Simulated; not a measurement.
# Ba2HN: energy and pressure over a range of volumes

An exercise on one series of results from a longer session: the logs are not shown, and one member is left open.

Program: an electronic-structure code. Level of theory: DFT PBEsol, scalar-relativistic. These are calculated values, not measurements.

## The system as given

It takes space group R-3m (No. 166, trigonal). The conventional cell has a = 4.026 Å, b = 4.026 Å, c = 20.493 Å, α = 90.00°, β = 90.00°, γ = 120.00°. Around Ba (site symmetry 3m) lie 3 N at 2.77 Å and 3 H at 3.01 Å. Around H (site symmetry -3m) lie 6 Ba at 3.01 Å. N (site symmetry -3m) has 6 Ba at 2.77 Å in its first shell of neighbours.

Coordinates:

```cif
data_structure
_symmetry_space_group_name_H-M 'R-3m:H'
_symmetry_Int_Tables_number 166
_cell_length_a 4.0260
_cell_length_b 4.0260
_cell_length_c 20.4930
_cell_angle_alpha 90.000
_cell_angle_beta 90.000
_cell_angle_gamma 120.000
_cell_volume 287.66
loop_
_atom_site_label
_atom_site_type_symbol
_atom_site_symmetry_multiplicity
_atom_site_Wyckoff_symbol
_atom_site_fract_x
_atom_site_fract_y
_atom_site_fract_z
_atom_site_occupancy
Ba1 Ba 6 c 0.33333 0.66667 0.90671 1
H1 H 3 a 0.00000 0.00000 0.00000 1
N1 N 3 b 0.66667 0.33333 0.83333 1
```

The file gives the conventional cell by its symmetry; the runs use the cell typed in the input.

Atoms are numbered in the order of the input: Ba1, Ba2, H3, N4.

The first run:

input.yaml

```yaml
crystal:
  lattice:
    - [1.9719072025, 1.1384811542, 6.6915527086]
    - [-1.9719072025, 1.1384811542, 6.6915527086]
    - [0.0, -2.2769623084, 6.6915527086]
  atoms:
    - { symbol: Ba, position: [0.24004, 0.24004, 0.24004] }
    - { symbol: Ba, position: [0.75996, 0.75996, 0.75996] }
    - { symbol: H, position: [0.0, 0.0, 0.0] }
    - { symbol: "N", position: [0.5, 0.5, 0.5] }
kpoints:
  mp_grid: { grid: [9, 9, 9] }
  band_path:
    path:
      - [0.0, 0.0, 0.0]
      - [0.5, 0.5, 0.5]
      - [0.8140355855, 0.1859644145, 0.5]
      - [0.5, -0.1859644145, 0.1859644145]
      - [0.5, 0.0, 0.0]
      - [0.0, 0.0, 0.0]
      - [0.3429822072, -0.3429822072, 0.0]
      - [0.6570177928, 0.0, 0.3429822072]
      - [0.5, 0.0, 0.5]
    npoints: 5
scf:
  occupations: { method: fermi_dirac, width: 0.01 }
hamiltonian:
  xc: pbesol
  pseudopotentials: { kind: all_electron, lapw: { basis_error: 0.001 } }
output:
  forces: true
  stress: true
  eigenvalues: true
```

Run with:

```
$ dft run input.yaml --threads 1 --pin off --max-ram 4096MiB --backend cpu --events-out ev --progress --plain --runs-dir out
```

Steps of the session up to this table: Volume × 0.94, LAPW; Volume × 0.94, PAW; Volume × 0.94, crystal datasets; Volume × 0.98, LAPW; Volume × 0.98, PAW; Volume × 0.98, crystal datasets; Volume × 1.01, LAPW; Volume × 1.01, PAW; Volume × 1.01, crystal datasets; Volume × 1.04, LAPW; Volume × 1.04, PAW; Volume × 1.04, crystal datasets.

One table of the session follows, with a row left open; its other results are not shown here.

It belongs to the step «The equation of state». 

| method | volume (Å³/atom) | pressure (GPa) | gap on the k mesh (eV) | largest force (eV/Å) |
| --- | --- | --- | --- | --- |
| LAPW | 22.534 | 1.03 | 0.96 | 0.141 |
| LAPW | 23.492 | -1.01 | 1.05 | 0.104 |
| LAPW | 24.212 | -2.27 | 1.10 | 0.266 |
| LAPW | 24.931 | -3.35 | 1.14 | 0.411 |
| PAW | 22.534 | 1.02 | 0.96 | 0.139 |
| PAW | 23.492 | -1.02 | 1.05 | 0.106 |
| PAW | 24.212 | ? | ? | ? |
| PAW | 24.931 | -3.36 | 1.14 | 0.412 |
| crystal datasets | 22.534 | 1.02 | 0.96 | 0.141 |
| crystal datasets | 23.492 | -1.01 | 1.05 | 0.105 |
| crystal datasets | 24.212 | -2.27 | 1.10 | 0.266 |
| crystal datasets | 24.931 | -3.35 | 1.14 | 0.411 |

Estimate the missing values for PAW, 24.212.

As computed: pressure (GPa): -2.28; gap on the k mesh (eV): 1.10; largest force (eV/Å): 0.268. In the column «pressure (GPa)» it lies between crystal datasets, 24.931 (-3.35) and LAPW, 24.212 (-2.27).

Caveats from the session: Shape and positions are held, so a fully relaxed modulus can be lower. Warnings in the runs' records: gradients without spin orbit, crystal datasets made.

Time and hardware: 12 timed runs behind this (inputs of 4 atoms) took 11 to 98 s of wall time each (median 35 s), on one thread of AMD EPYC 7R43 (Zen 3). The hosts were shared with other jobs. The program was a development build.
